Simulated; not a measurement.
## Mg2Ge: the effect of functional

The system is Mg2Ge.

```
CELL_PARAMETERS angstrom
0.00000 3.18900 3.18900
3.18900 0.00000 3.18900
3.18900 3.18900 0.00000
ATOMIC_POSITIONS crystal
Ge 0.00000 0.00000 0.00000
Mg 0.75000 0.75000 0.75000
Mg 0.25000 0.25000 0.25000
```

Alike in all runs:

| Property | Result |
| --- | --- |
| Program | unnamed code |
| Task | band structure |
| Potentials or basis | all-electron LAPW, scalar-relativistic |
| Cutoff | 178 eV (chosen from the basis error) |
| Basis error allowed | 0.002 eV/atom |
| k mesh | 7 × 7 × 7 |
| Occupations | fermi-dirac, width 0.05 eV |
| Spin | no spin polarisation |

| functional | gap on the mesh (eV) | pressure (GPa) |
| --- | --- | --- |
| PBE | 0.28 | 1.0 |
| LDA | 0.27 | -2.2 |
| PBEsol | ? | ? |

Question: What does the run with functional PBEsol give?

Answer: gap on the mesh 0.22 eV; pressure -0.4 GPa.

Caveats: the mesh misses the band edges, which the band path finds closer together.

Wall times with 3 atoms in the input: PBE band structure, 5.8 s; PBEsol band structure, 5.9 s; LDA band structure, 6.1 s. They ran on 2 threads of Arm Neoverse V2. The times give a sense of scale, and aren't a controlled comparison. The hosts were shared with other jobs. The program was a development build.
